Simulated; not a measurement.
# Lu2Pt2O7, one structure, two calculations

Cell: a computed structure from the Materials Project (it need not be an observed phase), atoms as given.

```
Lu Pt O
1.0
     0.00000    5.02217    5.02217
     5.02217    0.00000    5.02217
     5.02217    5.02217    0.00000
Lu Pt O
4 4 14
Direct
  0.62500 0.62500 0.12500
  0.62500 0.62500 0.62500
  0.62500 0.12500 0.62500
  0.12500 0.62500 0.62500
  0.12500 0.12500 0.12500
  0.62500 0.12500 0.12500
  0.12500 0.12500 0.62500
  0.12500 0.62500 0.12500
  0.03044 0.46956 0.46956
  0.78044 0.78044 0.21956
  0.78044 0.21956 0.21956
  0.46956 0.03044 0.46956
  0.75000 0.75000 0.75000
  0.03044 0.46956 0.03044
  0.03044 0.03044 0.46956
  0.21956 0.78044 0.21956
  0.21956 0.21956 0.78044
  0.78044 0.21956 0.78044
  0.50000 0.50000 0.50000
  0.46956 0.03044 0.03044
  0.46956 0.46956 0.03044
  0.21956 0.78044 0.78044
```

Atom numbers follow the list; atoms alike are taken as one site, whose name carries the number of the first.

First run. All values are calculated (DFT, PBE, plane waves and PAW, scalar-relativistic, 420 eV cutoff, Γ-centred 4×4×4 k-points, Fermi–Dirac smearing 0.02 eV), not measured.

| site | atom | V_zz (10²¹ V/m²) | η |
| --- | --- | --- | --- |
| Lu | 1 | -18.93 | 0.00 |
| Pt | 5 | 4.39 | 0.00 |
| O9 | 9 | -11.87 | 0.80 |

Second run. The same atoms and settings, except that the functional is r2SCAN and the cutoff is 500 eV.

Problem. What does the second run give?

Solution. 

| site | atom | V_zz | η | change of V_zz |
| --- | --- | --- | --- | --- |
| Lu | 1 | -19.94 | 0.00 | -1.01 |
| Pt | 5 | 6.31 | 0.00 | +1.92 |
| O9 | 9 | -12.03 | 0.80 | -0.16 |

The largest change of V_zz is on Pt, from 4.39 to 6.31. In per cent, |V_zz| changes by +5 on Lu, +44 on Pt, +1 on O (all sites that start above 0.5). Sites without a gradient aren't listed.

Spin–orbit coupling is left out, which by the program's warning shifts gradients at and beside heavy atoms such as Pt by some per cent, and by up to a factor of two.
For the first run: At this cell the PBE pressure is 8 GPa, so with PBE the cell would grow if it were relaxed. The entry's cell may itself be off.
For the second run: The largest force is 0.3 eV/Å, so the atoms aren't at the calculated equilibrium and relaxing them would move these values. With these PAW files V_zz is typically within 2 to 3 % of all-electron values, but misses above 10 % occur on Pt.

Of two timed runs behind this (inputs of 22 atoms), the shorter took 48 s of wall time and the longer 89 s, on one thread of Arm Neoverse V1. Launch command: `dft run input.yaml --threads 1 --pin off --max-ram 2560MiB --backend cpu --events-out ev --progress --plain --runs-dir out`. The hosts were shared, so the times are rough. The program was a development build.
